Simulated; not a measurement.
Geometry optimisation: input, command and trajectory.

```yaml
crystal:
  lattice:
    - [-8.2051406323, 0.0, 8.2051406323]
    - [-8.2051406323, -8.2051406323, 0.0]
    - [0.0, -8.2051406323, 8.2051406323]
  atoms:
    - { symbol: In, position: [0.2464579454, 0.9121945543, 0.2633580207], spin: 0.2 }
    - { symbol: Si, position: [0.25, 0.5833333333, 0.25] }
    - { symbol: Si, position: [0.25, 0.25, 0.25] }
    - { symbol: Si, position: [0.25, 0.9166666667, 0.5833333333] }
    - { symbol: Si, position: [0.25, 0.5833333333, 0.5833333333] }
    - { symbol: Si, position: [0.25, 0.25, 0.5833333333] }
    - { symbol: Si, position: [0.25, 0.9166666667, 0.9166666667] }
    - { symbol: Si, position: [0.25, 0.5833333333, 0.9166666667] }
    - { symbol: Si, position: [0.25, 0.25, 0.9166666667] }
    - { symbol: Si, position: [0.5833333333, 0.9166666667, 0.25] }
    - { symbol: Si, position: [0.5833333333, 0.5833333333, 0.25] }
    - { symbol: Si, position: [0.5833333333, 0.25, 0.25] }
    - { symbol: Si, position: [0.5833333333, 0.9166666667, 0.5833333333] }
    - { symbol: Si, position: [0.5833333333, 0.5833333333, 0.5833333333] }
    - { symbol: Si, position: [0.5833333333, 0.25, 0.5833333333] }
    - { symbol: Si, position: [0.5833333333, 0.9166666667, 0.9166666667] }
    - { symbol: Si, position: [0.5833333333, 0.5833333333, 0.9166666667] }
    - { symbol: Si, position: [0.5833333333, 0.25, 0.9166666667] }
    - { symbol: Si, position: [0.9166666667, 0.9166666667, 0.25] }
    - { symbol: Si, position: [0.9166666667, 0.5833333333, 0.25] }
    - { symbol: Si, position: [0.9166666667, 0.25, 0.25] }
    - { symbol: Si, position: [0.9166666667, 0.9166666667, 0.5833333333] }
    - { symbol: Si, position: [0.9166666667, 0.5833333333, 0.5833333333] }
    - { symbol: Si, position: [0.9166666667, 0.25, 0.5833333333] }
    - { symbol: Si, position: [0.9166666667, 0.9166666667, 0.9166666667] }
    - { symbol: Si, position: [0.9166666667, 0.5833333333, 0.9166666667] }
    - { symbol: Si, position: [0.9166666667, 0.25, 0.9166666667] }
    - { symbol: Si, position: [0.1700273298, 0.175742614, 0.1520833707], spin: 0.2 }
    - { symbol: Si, position: [0.1633322733, 0.833209023, 0.1717738962], spin: 0.2 }
    - { symbol: Si, position: [0.1666666667, 0.5, 0.1666666667] }
    - { symbol: Si, position: [0.1666666667, 0.1666666667, 0.5] }
    - { symbol: Si, position: [0.163257816, 0.8367046923, 0.4975078046], spin: 0.2 }
    - { symbol: Si, position: [0.1666666667, 0.5, 0.5] }
    - { symbol: Si, position: [0.1666666667, 0.1666666667, 0.8333333333] }
    - { symbol: Si, position: [0.1666666667, 0.8333333333, 0.8333333333] }
    - { symbol: Si, position: [0.1666666667, 0.5, 0.8333333333] }
    - { symbol: Si, position: [0.5, 0.1666666667, 0.1666666667] }
    - { symbol: Si, position: [0.4890415578, 0.823291628, 0.1810799454], spin: 0.2 }
    - { symbol: Si, position: [0.5, 0.5, 0.1666666667] }
    - { symbol: Si, position: [0.5, 0.1666666667, 0.5] }
    - { symbol: Si, position: [0.5, 0.8333333333, 0.5] }
    - { symbol: Si, position: [0.5, 0.5, 0.5] }
    - { symbol: Si, position: [0.5, 0.1666666667, 0.8333333333] }
    - { symbol: Si, position: [0.5, 0.8333333333, 0.8333333333] }
    - { symbol: Si, position: [0.5, 0.5, 0.8333333333] }
    - { symbol: Si, position: [0.8333333333, 0.1666666667, 0.1666666667] }
    - { symbol: Si, position: [0.8333333333, 0.8333333333, 0.1666666667] }
    - { symbol: Si, position: [0.8333333333, 0.5, 0.1666666667] }
    - { symbol: Si, position: [0.8333333333, 0.1666666667, 0.5] }
    - { symbol: Si, position: [0.8333333333, 0.8333333333, 0.5] }
    - { symbol: Si, position: [0.8333333333, 0.5, 0.5] }
    - { symbol: Si, position: [0.8333333333, 0.1666666667, 0.8333333333] }
    - { symbol: Si, position: [0.8333333333, 0.8333333333, 0.8333333333] }
    - { symbol: Si, position: [0.8333333333, 0.5, 0.8333333333] }
  host:
    lattice:
      - [0.0, 2.7350468774, 2.7350468774]
      - [2.7350468774, 0.0, 2.7350468774]
      - [2.7350468774, 2.7350468774, 0.0]
    atoms:
      - { symbol: Si, position: [0.75, 0.75, 0.75] }
      - { symbol: Si, position: [0.5, 0.5, 0.5] }
basis:
  ecutwfc: 420
  xc_grid: 2
kpoints:
  mp_grid: { grid: [2, 2, 2], shift: [0.0, 0.0, 0.0] }
hamiltonian:
  xc: pbe
scf:
  occupations: { method: gaussian, width: 0.01 }
output:
  forces: true
  stress: false
  eigenvalues: true
  populations: true
  charged_corrections:
    defect_position: [0.25, 0.91666667, 0.25]
    epsilon: [[12.9823, 0.0, 0.0], [0.0, 12.9823, 0.0], [0.0, 0.0, 12.9823]]
  write_density: true
  write_potential: true
  elf: true
  volumetric_format: npy
magnetization:
  spin_polarized: true
relax:
  adjacent_minimum: "off"
  f_tol: 0.025
  max_steps: 45
```

```bash
dft run input.yaml --threads 8 --pin off --max-ram 20480MiB --backend cpu --events-out ev --progress --plain --runs-dir out
```

Level of theory: DFT PBE, scalar-relativistic, plane waves, PAW.

The cell holds a point defect: In on a Si site (a), neutral.

Of 16 frames 3 are shown, positions in Å and forces in eV/Å; the SCF threshold varies from step to step.

```xyz
54
Lattice="-8.2051 0.0000 8.2051 -8.2051 -8.2051 0.0000 0.0000 -8.2051 8.2051" Properties=species:S:1:pos:R:3:forces:R:3 pbc="T T T" step=1 free_energy_over_end_meV_per_atom=24.19
In   -9.5069   -9.6456    4.1831   -1.4927    0.3286   -2.7550
Si   -6.8376   -6.8376    4.1026    0.0287   -0.0529   -0.0940
Si   -4.1026   -4.1026    4.1026   -0.0194    0.1426   -0.2505
Si   -9.5727  -12.3077    6.8376    0.2716    0.0370   -0.0456
Si   -6.8376   -9.5727    6.8376   -0.0642   -0.2774   -0.0951
Si   -4.1026   -6.8376    6.8376   -0.0209   -0.0205   -0.0017
Si   -9.5727  -15.0428    9.5727    0.3374   -0.2120    0.2321
Si   -6.8376  -12.3077    9.5727    0.0162   -0.0082    0.0199
Si   -4.1026   -9.5727    9.5727   -0.7505    0.5843   -0.7224
Si  -12.3077   -9.5727    6.8376    0.3605    0.3684   -0.1414
Si   -9.5727   -6.8376    6.8376    0.2561    0.4018    0.4658
Si   -6.8376   -4.1026    6.8376   -0.0033    0.0158   -0.0024
Si  -12.3077  -12.3077    9.5727    0.0558    0.0028    0.0110
Si   -9.5727   -9.5727    9.5727   -0.0056   -0.0036   -0.0169
Si   -6.8376   -6.8376    9.5727   -0.0055   -0.0274   -0.0195
Si  -12.3077  -15.0428   12.3077    0.5654   -0.3891    0.5287
Si   -9.5727  -12.3077   12.3077   -0.0108   -0.0075   -0.0197
Si   -6.8376   -9.5727   12.3077    0.0001   -0.0127   -0.0183
Si  -15.0428   -9.5727    9.5727    0.1464    0.0507   -0.1036
Si  -12.3077   -6.8376    9.5727   -0.0123    0.0059    0.0045
Si   -9.5727   -4.1026    9.5727   -0.3853    0.1730    0.0258
Si  -15.0428  -12.3077   12.3077    0.1751   -0.1769    0.0571
Si  -12.3077   -9.5727   12.3077   -0.0057    0.0031   -0.0051
Si   -9.5727   -6.8376   12.3077   -0.0001   -0.0039   -0.0072
Si  -15.0428  -15.0428   15.0428    0.0111    0.0183    0.0216
Si  -12.3077  -12.3077   15.0428   -0.0031   -0.0088    0.0156
Si   -9.5727   -9.5727   15.0428   -0.0019   -0.0083   -0.0013
Si   -2.8371   -2.6899    2.6430    0.5884   -1.5281    0.4024
Si   -8.1768   -8.2460    2.7496    0.6104    1.4178   -1.2751
Si   -5.4701   -5.4701    2.7350   -0.0160   -0.0112    0.0609
Si   -2.7350   -5.4701    5.4701    0.0465    0.0510   -0.0278
Si   -8.2048  -10.9474    5.4217    2.5376   -2.5887    2.8985
Si   -5.4701   -8.2051    5.4701   -0.0198    0.0282    0.0042
Si   -2.7350   -8.2051    8.2051    0.0399    0.0482   -0.0170
Si   -8.2051  -13.6752    8.2051   -0.1252   -0.0176   -0.0308
Si   -5.4701  -10.9402    8.2051   -0.0548    0.1054   -0.0747
Si   -5.4701   -2.7350    5.4701    0.0530    0.0105   -0.0104
Si  -10.7679   -8.2410    5.4984   -3.2432    1.7019    1.0730
Si   -8.2051   -5.4701    5.4701    0.0213   -0.0067   -0.0057
Si   -5.4701   -5.4701    8.2051    0.0078    0.0124    0.0077
Si  -10.9402  -10.9402    8.2051   -0.0724   -0.0168   -0.0153
Si   -8.2051   -8.2051    8.2051    0.0328    0.0308    0.0034
Si   -5.4701   -8.2051   10.9402    0.0313    0.0441    0.0718
Si  -10.9402  -13.6752   10.9402   -0.0637   -0.0418    0.0017
Si   -8.2051  -10.9402   10.9402    0.0026    0.0056    0.0191
Si   -8.2051   -2.7350    8.2051    0.0032   -0.0207    0.0081
Si  -13.6752   -8.2051    8.2051    0.0346   -0.1002   -0.0515
Si  -10.9402   -5.4701    8.2051    0.1166   -0.0164   -0.0348
Si   -8.2051   -5.4701   10.9402   -0.0214    0.0455    0.0441
Si  -13.6752  -10.9402   10.9402    0.0049   -0.0258   -0.0274
Si  -10.9402   -8.2051   10.9402    0.0020   -0.0042    0.0079
Si   -8.2051   -8.2051   13.6752   -0.0029    0.0076    0.0054
Si  -13.6752  -13.6752   13.6752    0.0387   -0.0533   -0.1243
Si  -10.9402  -10.9402   13.6752    0.0046   -0.0006    0.0044
54
Lattice="-8.2051 0.0000 8.2051 -8.2051 -8.2051 0.0000 0.0000 -8.2051 8.2051" Properties=species:S:1:pos:R:3:forces:R:3 pbc="T T T" step=9 free_energy_over_end_meV_per_atom=0.00
In   -9.5709   -9.5761    4.1109   -0.0030   -0.0026    0.0001
Si   -6.8239   -6.8290    4.1030   -0.0007   -0.0011   -0.0004
Si   -4.1100   -4.1151    4.1018   -0.0013   -0.0010   -0.0009
Si   -9.5629  -12.3236    6.8533   -0.0019   -0.0002   -0.0001
Si   -6.8202   -9.5816    6.8542   -0.0003   -0.0007    0.0000
Si   -4.0993   -6.8394    6.8343   -0.0002   -0.0002   -0.0003
Si   -9.5688  -15.0288    9.5564   -0.0021   -0.0009    0.0006
Si   -6.8353  -12.3094    9.5750   -0.0002   -0.0004   -0.0002
Si   -4.1163   -9.5770    9.5560   -0.0010   -0.0010   -0.0005
Si  -12.3184   -9.5681    6.8533   -0.0004   -0.0018    0.0001
Si   -9.5765   -6.8253    6.8542   -0.0009   -0.0004    0.0003
Si   -6.8343   -4.1044    6.8343    0.0000    0.0000    0.0000
Si  -12.3033  -12.3084    9.5724    0.0002    0.0000    0.0001
Si   -9.5695   -9.5746    9.5736    0.0001    0.0001   -0.0002
Si   -6.8358   -6.8409    9.5727   -0.0002   -0.0002    0.0001
Si  -12.3211  -15.0287   12.3141   -0.0007    0.0001    0.0004
Si   -9.5706  -12.3092   12.3076    0.0001   -0.0001   -0.0001
Si   -6.8351   -9.5737   12.3073    0.0001    0.0000   -0.0001
Si  -15.0237   -9.5739    9.5565   -0.0011   -0.0020    0.0005
Si  -12.3042   -6.8405    9.5750   -0.0005   -0.0004   -0.0001
Si   -9.5718   -4.1214    9.5561   -0.0013   -0.0008   -0.0007
Si  -15.0236  -12.3262   12.3141   -0.0004   -0.0005    0.0004
Si  -12.3041   -9.5758   12.3075   -0.0003    0.0001    0.0000
Si   -9.5686   -6.8402   12.3073    0.0002    0.0002    0.0000
Si  -15.0394  -15.0446   15.0440   -0.0005   -0.0002    0.0003
Si  -12.3056  -12.3107   15.0443   -0.0005   -0.0003    0.0004
Si   -9.5698   -9.5749   15.0406    0.0001    0.0000    0.0000
Si   -2.8202   -2.8252    2.6338    0.0025    0.0015    0.0013
Si   -8.1123   -8.1173    2.6341    0.0029    0.0028    0.0001
Si   -5.4669   -5.4721    2.7387    0.0006    0.0008    0.0007
Si   -2.7271   -5.4695    5.4680    0.0006    0.0003    0.0000
Si   -8.1112  -11.0313    5.5562    0.0022    0.0015   -0.0006
Si   -5.4691   -8.2121    5.4687    0.0002   -0.0002    0.0002
Si   -2.7311   -8.2088    8.2028    0.0004    0.0002    0.0001
Si   -8.2063  -13.6765    8.2049    0.0016    0.0001    0.0000
Si   -5.4678  -10.9379    8.2051    0.0005    0.0014   -0.0001
Si   -5.4644   -2.7322    5.4680    0.0003    0.0004    0.0001
Si  -11.0262   -8.1163    5.5562    0.0016    0.0018   -0.0007
Si   -8.2070   -5.4742    5.4687    0.0000    0.0005    0.0000
Si   -5.4670   -5.4721    8.2045    0.0000    0.0000    0.0000
Si  -10.9343  -10.9394    8.2027    0.0003    0.0004   -0.0003
Si   -8.2046   -8.2097    8.2029    0.0000   -0.0004   -0.0003
Si   -5.4654   -8.2078   10.9427    0.0003    0.0001    0.0002
Si  -10.9369  -13.6785   10.9431   -0.0001    0.0001    0.0000
Si   -8.2027  -10.9417   10.9415   -0.0002    0.0003    0.0002
Si   -8.2037   -2.7362    8.2028    0.0000    0.0001    0.0002
Si  -13.6714   -8.2114    8.2049    0.0005    0.0016   -0.0004
Si  -10.9328   -5.4730    8.2051    0.0015    0.0008    0.0001
Si   -8.2026   -5.4705   10.9427   -0.0002    0.0003    0.0002
Si  -13.6735  -10.9420   10.9431    0.0004    0.0002    0.0001
Si  -10.9366   -8.2078   10.9415    0.0002   -0.0003    0.0002
Si   -8.2014   -8.2066   13.6755   -0.0002   -0.0002   -0.0001
Si  -13.6723  -13.6774   13.6700    0.0007   -0.0001   -0.0009
Si  -10.9382  -10.9434   13.6758    0.0002    0.0002   -0.0001
54
Lattice="-8.2051 0.0000 8.2051 -8.2051 -8.2051 0.0000 0.0000 -8.2051 8.2051" Properties=species:S:1:pos:R:3:forces:R:3 pbc="T T T" step=16 free_energy_over_end_meV_per_atom=0.00
In   -9.5755   -9.5805    4.1089    0.0060    0.0053   -0.0057
Si   -6.8215   -6.8266    4.1041    0.0020    0.0013   -0.0058
Si   -4.1116   -4.1167    4.0975   -0.0008   -0.0004   -0.0060
Si   -9.5642  -12.3225    6.8503    0.0009    0.0012   -0.0009
Si   -6.8185   -9.5810    6.8552   -0.0008    0.0047   -0.0019
Si   -4.0977   -6.8387    6.8352   -0.0005   -0.0002   -0.0007
Si   -9.5713  -15.0311    9.5584    0.0008    0.0015   -0.0015
Si   -6.8362  -12.3104    9.5742    0.0006    0.0006   -0.0012
Si   -4.1172   -9.5805    9.5561    0.0007    0.0046   -0.0004
Si  -12.3174   -9.5693    6.8503    0.0011    0.0007   -0.0006
Si   -9.5759   -6.8237    6.8551    0.0037   -0.0005   -0.0013
Si   -6.8337   -4.1028    6.8351    0.0001   -0.0003   -0.0003
Si  -12.3028  -12.3079    9.5715    0.0004    0.0001    0.0004
Si   -9.5690   -9.5742    9.5732    0.0001    0.0000   -0.0002
Si   -6.8354   -6.8405    9.5732    0.0000    0.0003   -0.0002
Si  -12.3222  -15.0289   12.3134    0.0008    0.0011   -0.0005
Si   -9.5704  -12.3088   12.3081   -0.0002   -0.0001    0.0000
Si   -6.8352   -9.5741   12.3068    0.0002   -0.0003   -0.0002
Si  -15.0259   -9.5764    9.5584    0.0014    0.0007   -0.0016
Si  -12.3052   -6.8413    9.5742    0.0003    0.0004   -0.0011
Si   -9.5754   -4.1222    9.5562    0.0033    0.0009   -0.0008
Si  -15.0237  -12.3273   12.3134    0.0001    0.0014   -0.0003
Si  -12.3036   -9.5755   12.3081   -0.0003    0.0000    0.0003
Si   -9.5690   -6.8403   12.3068    0.0001    0.0003    0.0002
Si  -15.0412  -15.0465   15.0432    0.0004    0.0012   -0.0003
Si  -12.3066  -12.3118   15.0445    0.0003    0.0010   -0.0004
Si   -9.5703   -9.5754   15.0412   -0.0001   -0.0003   -0.0002
Si   -2.8179   -2.8228    2.6377   -0.0040   -0.0061    0.0058
Si   -8.1075   -8.1127    2.6386   -0.0020   -0.0019    0.0079
Si   -5.4665   -5.4717    2.7389   -0.0012   -0.0007    0.0061
Si   -2.7281   -5.4687    5.4662    0.0009   -0.0003    0.0005
Si   -8.1062  -11.0284    5.5561   -0.0016   -0.0043    0.0012
Si   -5.4671   -8.2110    5.4699   -0.0004   -0.0006    0.0004
Si   -2.7322   -8.2107    8.2044    0.0005    0.0003    0.0008
Si   -8.2062  -13.6768    8.2044   -0.0014   -0.0018    0.0012
Si   -5.4678  -10.9378    8.2056   -0.0006   -0.0040    0.0007
Si   -5.4636   -2.7332    5.4662   -0.0005    0.0005    0.0005
Si  -11.0233   -8.1114    5.5560   -0.0040   -0.0011    0.0022
Si   -8.2059   -5.4723    5.4699   -0.0003    0.0001    0.0002
Si   -5.4668   -5.4719    8.2045    0.0001    0.0001    0.0001
Si  -10.9335  -10.9386    8.2017    0.0001    0.0000   -0.0001
Si   -8.2040   -8.2090    8.2030   -0.0003   -0.0012    0.0001
Si   -5.4651   -8.2090   10.9417   -0.0004   -0.0003    0.0006
Si  -10.9372  -13.6773   10.9435   -0.0003   -0.0007   -0.0002
Si   -8.2029  -10.9421   10.9409   -0.0005    0.0007    0.0001
Si   -8.2056   -2.7373    8.2044    0.0000    0.0003    0.0008
Si  -13.6717   -8.2114    8.2045   -0.0013   -0.0012    0.0009
Si  -10.9326   -5.4729    8.2056   -0.0031   -0.0003    0.0007
Si   -8.2039   -5.4702   10.9417   -0.0004   -0.0005    0.0007
Si  -13.6722  -10.9424   10.9435   -0.0004   -0.0001    0.0000
Si  -10.9369   -8.2080   10.9408    0.0006   -0.0008    0.0002
Si   -8.2028   -8.2079   13.6747   -0.0003   -0.0001   -0.0002
Si  -13.6729  -13.6780   13.6704   -0.0002   -0.0016    0.0002
Si  -10.9388  -10.9440   13.6766    0.0003    0.0004   -0.0003
```

Time: 11 min on 8 threads of Intel(R) Xeon(R) Platinum 8375C CPU @ 2.90GHz (Ice Lake), on a shared host, peak memory 8.4 GiB.